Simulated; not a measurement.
The system is MgZn2.

```
Zn Mg
1.0
     2.98676    0.00000    0.00000
    -1.49338    2.58661    0.00000
     0.00000    0.00000   13.52646
Zn Mg
4 2
Direct
  0.66667 0.33333 0.57701
  0.66667 0.33333 0.92299
  0.33333 0.66667 0.07701
  0.33333 0.66667 0.42299
  0.33333 0.66667 0.75000
  0.66667 0.33333 0.25000
```

The cell comes from a database or a generator and needn't be the stable form of this composition.

- Program: an electronic-structure code
- Task: single point
- Functional: PBE
- Potentials or basis: built-in PAW
- Cutoff: 420 eV (not typed: the program's choice for these potentials)
- k mesh: 10 × 10 × 2
- Occupations: fermi-dirac, width 0.05 eV
- Spin: no spin polarisation

On this cell: pressure 0.1 GPa; largest force 0.040 eV/Å; band gap on the k mesh none (metal or under the smearing width).

The same run follows on a disturbed copy (atoms moved at random, drawn with an rms of 0.05 Å):

```
Zn Mg
1.0
     2.98676    0.00000    0.00000
    -1.49338    2.58661    0.00000
     0.00000    0.00000   13.52646
Zn Mg
4 2
Direct
  0.65565 0.31809 0.57749
  0.66517 0.32444 0.92131
  0.32603 0.65989 0.07831
  0.33814 0.65370 0.42427
  0.32775 0.67499 0.75204
  0.65630 0.32209 0.24399
```

**Question.** What does the disturbed cell give?

**Answer.** The energy (extrapolated to zero smearing) moves by +3.9 meV/atom; pressure 0.2 GPa; largest force 0.337 eV/Å; band gap on the k mesh none (metal or under the smearing width).

Forces on the atoms (eV/Å):
```
Zn   0.014  0.030  0.108
Zn  -0.026  0.026  0.142
Zn   0.005 -0.008 -0.246
Zn  -0.040  0.002 -0.227
Mg   0.028 -0.056 -0.113
Mg   0.019  0.006  0.337
```

Stress tensor (GPa, compression positive):
```
 0.59  0.01  0.06
 0.01  0.72  0.02
 0.06  0.02 -0.59
```

Of two timed runs behind this (PBE single point; inputs of 6 atoms), the shorter needed 7.7 s of wall time and the longer 39 s, on 2 threads of Intel Xeon at 2.5 GHz (Skylake/Cascade Lake). Launch command: `dft run input.yaml --threads 2 --pin off --max-ram 5120MiB --backend cpu --events-out ev --progress --plain --runs-dir out`. The hosts were shared with other jobs. The program was a development build.
